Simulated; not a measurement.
**BaTiO3 (Pm-3m), ideal shear of a crystal plane**

Method: DFT r2SCAN, scalar-relativistic, plane waves, PAW. Settings: plane waves to 500 eV, k-mesh 7×7×3 (Γ-centred), Gaussian smearing 0.05 eV. No spin polarisation. Energies are free energies at this smearing, counted from the undisturbed cell; pressure is positive in compression.

The starting cell (relaxed at this level; it needn't be the usual structure):

```
Ba Ti O
1.0
    -3.99397    0.00000    0.00000
     0.00000   -3.99397    0.00000
     0.00000    0.00000   11.98231
Ba Ti O
3 3 9
Direct
  0.00000 0.00000 0.91665
  0.00000 0.00000 0.24998
  0.00000 0.00000 0.58332
  0.50000 0.50000 0.08332
  0.50000 0.50000 0.41665
  0.50000 0.50000 0.74998
  0.50000 0.50000 0.24998
  0.50000 0.50000 0.58332
  0.50000 0.50000 0.91665
  0.50000 0.00000 0.08332
  0.50000 0.00000 0.41665
  0.50000 0.00000 0.74998
  0.00000 0.50000 0.08332
  0.00000 0.50000 0.41665
  0.00000 0.50000 0.74998
```

The cut lies on the cell's a–b face, a (0 0 1) plane (indices in the standard cell, whose axes needn't be the Cartesian ones shown) of area 15.95 Å², between layers 2.00 Å apart. Vector c is tilted by f times 1·a − 1·b (length 5.648 Å) with the atoms' Cartesian places fixed: one unrelaxed fault a cell. The traction is dγ/du, the slope of γ against the slip u in Å. Some rows repeat others by symmetry and weren't run.

| f | γ (mJ/m²) | traction (GPa) |
| --- | --- | --- |
| 0.0000 | 0 | 0.0 |
| 0.0833 | 656 | 27.3 |
| 0.1667 | 2409 | 44.0 |
| 0.2500 | 4529 | 44.9 |
| 0.3333 | 6685 | 47.4 |
| 0.5000 | 9786 | 0.0 |
| 0.6667 | 6685 | -47.4 |
| 0.8333 | 2409 | -44.0 |

Question: Read off the first barrier and the stress needed to climb it, and compare with Frenkel's sinusoid.

Answer: The first sampled maximum lies at f = 0.500, a slip of 2.82 Å, with γ ≈ 9786 mJ/m², which stands in for the unstable fault energy γ_us, and the steepest sampled slope before it is 47.4 GPa. A sinusoid γ = γ_us sin²(πu/λ) with its maximum there has λ = 5.65 Å and a largest slope πγ_us/λ = 54.4 GPa (1 mJ/m² per Å = 0.01 GPa). The stand-in is too high: a rotation axis of order three or more passes through this point, so the curvature is the same in every direction of the plane and the point is a peak of the γ-surface, which slip goes round.

Question: Is there a metastable fault on this line?

Answer: Apart from points where γ returns to about zero, no local minimum shows among the samples, so at this sampling the line offers no fault for a dislocation to split on; a fault can still lie off the line.

The cut is rigid; relaxing the faces lowers these energies and usually the stresses.

Cost: 6 runs of about 15 core-minutes in all, on Arm Neoverse V1 (shared hosts).